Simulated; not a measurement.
Runs of the program on FePt3 (Isoferroplatinum). The structure is cubic, space group Pm-3m (No. 221). The conventional cell has a = 3.864 Å, b = 3.864 Å, c = 3.864 Å, α = 90.00°, β = 90.00°, γ = 90.00°. Around Pt (site symmetry 4/mmm) lie 8 Pt at 2.73 Å and 4 Fe at 2.73 Å. Fe (site symmetry m-3m) has 12 Pt at 2.73 Å as nearest neighbours.

```tsv
task	level	spin	cell	k mesh	cutoff (eV)	smearing	points for each segment of the path	mesh quality	gap on the mesh (eV)	pressure (GPa)	moment (μB)	relaxed volume (Å³/atom)
relaxation of cell and atoms	revPBE	collinear, ferromagnetic start	relaxed	7 × 7 × 7	420	fermi-dirac 0.05 eV	-	not flagged	-	0.0	4.53	15.21
band structure	BLYP	collinear, ferromagnetic start	as given	7 × 7 × 7	420	fermi-dirac 0.05 eV	14	not flagged	none	22.1	4.04	-
relaxation of cell and atoms	BLYP	collinear, ferromagnetic start	relaxed	7 × 7 × 7	420	fermi-dirac 0.05 eV	-	not flagged	none	0.0	4.38	15.85
single point	r2SCAN50	collinear, ferromagnetic start	as given	4 × 4 × 4	500	fermi-dirac 0.05 eV	-	coarse	none	-0.3	5.44	-
band structure	r2SCAN	collinear, ferromagnetic start	as given	7 × 7 × 7	500	fermi-dirac 0.05 eV	14	not flagged	none	5.5	4.86	-
single point	PBE	collinear, ferromagnetic start	as given	7 × 7 × 7	420	gaussian 0.012 eV	-	not flagged	none	(a)	4.49	-
single point	B3LYP	collinear, ferromagnetic start	as given	4 × 4 × 4	420	fermi-dirac 0.05 eV	-	coarse	none	16.0	(c)	-
single point	HF	collinear, ferromagnetic start	as given	4 × 4 × 4	420	fermi-dirac 0.05 eV	-	coarse	none	(b)	4.72	-
band structure	revPBE	collinear, ferromagnetic start	as given	7 × 7 × 7	420	fermi-dirac 0.05 eV	14	not flagged	none	12.8	4.36	-
band structure	r2SCAN	non-collinear, ferromagnetic start, SOC	as given	5 × 5 × 5	500	fermi-dirac 0.05 eV	14	not flagged	none	4.3	4.64	-
```

Alike in all rows: potentials or basis built-in PAW.

Q: Estimate the missing entries.

A: (a) 9.7; (b) 21.4; (c) 4.75.

Caveats: some runs use coarse meshes; the PAW data sets come from PBE, with cores solved anew for the run's functional, which leaves a small shift of forces and pressure (some runs); the magnetic or orbital state may not be the lowest (some runs); so large a pressure means that the cell lies far from this level's equilibrium, or that cutoff or potentials fall short (some runs); spin-orbit coupling is left out, which moves the levels of the heavy elements (some runs); the thresholds are loose for stress (some runs); the plane-wave basis is chosen anew once the cell has moved, so the energies of steps on either side of that aren't comparable (some runs).

A k mesh can miss the band edges, and rows without SOC leave out spin-orbit coupling on Pt.

A gap of «none» marks a metal or a gap under the smearing width.

Time and hardware: 10 timed runs behind this (inputs of 4 atoms) took 9.5 s to 4.7 min of wall time each (median 32 s), on 1 to 2 threads of various AMD EPYC and Intel Xeon processors. Among them: PBE single point, 9.5 s on one thread; revPBE band structure, 12 s on 2 threads; BLYP cell relaxation, 30 s on 2 threads; B3LYP single point, 34 s on 2 threads; HF single point, 50 s on 2 threads; r2SCAN band structure with spin-orbit coupling, 4.7 min on one thread. Launch command of the longest: `dft run input.yaml --threads 1 --pin off --max-ram 3584MiB --backend cpu --events-out ev --progress --plain --runs-dir out`. Each time covers all that its run computed. The hosts were shared, and the program was a development build.
